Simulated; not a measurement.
# How much do the gradients of CdS with Ba replacing Cd depend on the method?

Cell: a supercell of CdS (wurtzite type, P6_3mc) built from a COD entry, with the ions relaxed around the defect (PBE).

```
Ba Cd S
1.0
     8.30000    0.00000    0.00000
    -6.22500   10.78202    0.00000
     0.00000    0.00000   13.47400
Ba Cd S
1 23 24
Direct
  0.09233 0.25964 0.02076
  0.17091 0.21961 0.49566
  0.18038 0.57262 0.99462
  0.16733 0.55537 0.49891
  0.17130 0.90796 0.99896
  0.17147 0.88601 0.50188
  0.61595 0.21002 0.99342
  0.66995 0.22411 0.50371
  0.68583 0.55941 0.99790
  0.68259 0.55649 0.49862
  0.65536 0.88003 0.99749
  0.66407 0.87895 0.49749
  0.35629 0.10338 0.25519
  0.32453 0.11374 0.75401
  0.35154 0.44358 0.26056
  0.34088 0.45032 0.73800
  0.33761 0.76803 0.24480
  0.33566 0.78049 0.74938
  0.83580 0.09991 0.26167
  0.82281 0.10716 0.73718
  0.84123 0.43737 0.24428
  0.83753 0.44389 0.75357
  0.84490 0.77463 0.24638
  0.83674 0.77703 0.75107
  0.17986 0.21468 0.22139
  0.16076 0.22482 0.68576
  0.17663 0.54409 0.18320
  0.16536 0.55901 0.68614
  0.17859 0.88548 0.18641
  0.16977 0.89264 0.68932
  0.68347 0.21479 0.18141
  0.65716 0.22431 0.68997
  0.67626 0.55092 0.18663
  0.67883 0.55711 0.68599
  0.67388 0.88392 0.18645
  0.66480 0.88197 0.68456
  0.34014 0.10755 0.44244
  0.28994 0.12555 0.94026
  0.34345 0.44726 0.44672
  0.37239 0.48580 0.92251
  0.33383 0.77474 0.43325
  0.32271 0.78797 0.93672
  0.82948 0.10612 0.44741
  0.74965 0.08521 0.91949
  0.83847 0.44080 0.43254
  0.84014 0.43664 0.94241
  0.84173 0.77678 0.43463
  0.83974 0.78209 0.93890
```

Sites (sets of like atoms) are named by element and the number of their first atom in this list.

First run. All values are calculated (DFT, PBE, plane waves and PAW, scalar-relativistic, 420 eV cutoff, Γ-centred 3×2×2 k-points, Fermi–Dirac smearing 0.01 eV), not measured.

| site | atom | V_zz (10²¹ V/m²) | η |
| --- | --- | --- | --- |
| Ba | 1 | 10.57 | 0.35 |
| Cd3 | 3 | -5.12 | 0.82 |
| Cd4 | 4 | 0.69 | 0.48 |
| Cd7 | 7 | -6.60 | 0.75 |
| Cd11 | 11 | -5.10 | 0.39 |
| Cd17 | 17 | -0.65 | 0.82 |
| Cd20 | 20 | 4.42 | 0.35 |
| S25 | 25 | -10.17 | 0.14 |
| S26 | 26 | 1.59 | 0.59 |
| S38 | 38 | -3.99 | 0.18 |
| S40 | 40 | -10.38 | 0.11 |
| S44 | 44 | -10.74 | 0.10 |
| S46 | 46 | 1.10 | 0.50 |
| S48 | 48 | -1.23 | 0.72 |

Second run. The same atoms and settings, except that the functional is r2SCAN and the cutoff is 500 eV.

(1) What does the second run give?

Answers

(1) 

```
site  atom    V_zz     η  change of V_zz
  Ba     1   10.75  0.34           +0.18
 Cd3     3   -5.45  0.82           -0.33
 Cd4     4    0.73  0.48           +0.04
 Cd7     7   -7.04  0.75           -0.44
Cd11    11   -5.47  0.40           -0.37
Cd17    17   -0.72  0.77           -0.07
Cd20    20    4.75  0.37           +0.33
 S25    25   -9.68  0.16           +0.49
 S26    26    1.48  0.71           -0.11
 S38    38   -3.92  0.17           +0.07
 S40    40   -9.79  0.11           +0.59
 S44    44  -10.14  0.10           +0.60
 S46    46    1.01  0.57           -0.09
 S48    48   -1.31  0.62           -0.08
```

The largest change of V_zz is on S44, from -10.74 to -10.14. In per cent, |V_zz| changes by +2 on Ba, +5 to +11 on Cd, -8 to +6 on S (all sites that start above 0.5). The table leaves out 34 of the 48 sites, with |V_zz| up to 4.38; their tensors move by 0.32 at most along any direction. The statements above cover all sites.

The defect repeats with the cell of 48 atoms, so it feels its images: sites between two images don't show the values beside a lone defect, and zeros or small values of η there can come from the images' arrangement. Cd and S carry a gradient in the pure host already, so the values there aren't the defect's effect alone. The shape of the repeated cell lowers the symmetry of the defect's site from 3m to 1, so η and the spread among like neighbours partly reflect the cell. Without spin–orbit coupling (the program notes it for Ba and Cd) the gradients can shift by some per cent, and by up to a factor of two, as the program warns.

Cost: of two timed runs behind this (inputs of 48 atoms), the shorter took 5.2 min of wall time and the longer 29 min, on 4 threads of Arm Neoverse V2. Launch command: `dft run input.yaml --threads 4 --pin off --max-ram 10240MiB --backend cpu --events-out ev --progress --plain --runs-dir out`. The machines were shared with other jobs. The program was a development build.
